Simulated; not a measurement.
Runs of the program on CsI. The structure is cubic, space group Fm-3m (No. 225). Conventional cell: a = 7.810 Å, b = 7.810 Å, c = 7.810 Å, α = 90.00°, β = 90.00°, γ = 90.00°. Cs (site symmetry m-3m) is surrounded by 6 I at 3.91 Å. Around I (site symmetry m-3m) lie 6 Cs at 3.91 Å. The cell comes from a database or a generator and needn't be the stable form of this composition.

```tsv
task	level	potentials or basis	k mesh	cutoff (eV)	smearing	basis error allowed	mesh quality	gap on the mesh (eV)	pressure (GPa)
single point	PBE	all-electron LAPW, scalar-relativistic	6 × 6 × 6	93	gaussian 0.02 eV	0.001 eV/atom	not flagged	3.90	0.2
single point	PBEsol+D3(BJ)	all-electron LAPW, scalar-relativistic	6 × 6 × 6	93	fermi-dirac 0.02 eV	0.001 eV/atom	not flagged	3.79	-1.2
Born charges and dielectric tensor	PBE+D4	all-electron PAW datasets made for the crystal	6 × 6 × 6	180	fixed	-	not flagged	3.91	-
single point	PBEsol	all-electron LAPW, scalar-relativistic	6 × 6 × 6	93	gaussian 0.05 eV	0.001 eV/atom	not flagged	3.79	(a)
single point	PBE	all-electron LAPW, scalar-relativistic	3 × 3 × 3	81	fermi-dirac 0.04 eV	0.003 eV/atom	coarse	3.90	0.2
```

Alike in all rows: no spin polarisation; cell as given.

**Question.** Estimate the missing entries.

**Answer.** (a) -0.6.

Caveats: some runs use coarse meshes; spin-orbit coupling is left out, which moves the levels of the heavy elements; the program warned that the printed levels may be off, so bands, gaps and densities of states are rough (some runs).

A k mesh can miss the band edges, and the runs leave out spin-orbit coupling on Cs, I.

The runs don't all hold the same shells in valence.

Timing: 5 timed runs behind this (inputs of 2 atoms) needed 1.7 to 34 s of wall time each (median 4.1 s), on one thread of Arm Neoverse V1. Of these: PBE single point (2 runs), 1.7 to 4.1 s each; PBEsol single point, 4 s; PBEsol+D3(BJ) single point, 4.1 s. Launch command: `dft run input.yaml --threads 1 --pin off --max-ram 3072MiB --backend cpu --events-out ev --progress --plain --runs-dir out`. This isn't a like-for-like benchmark. The hosts were shared, so the times are rough. The program was a development build.
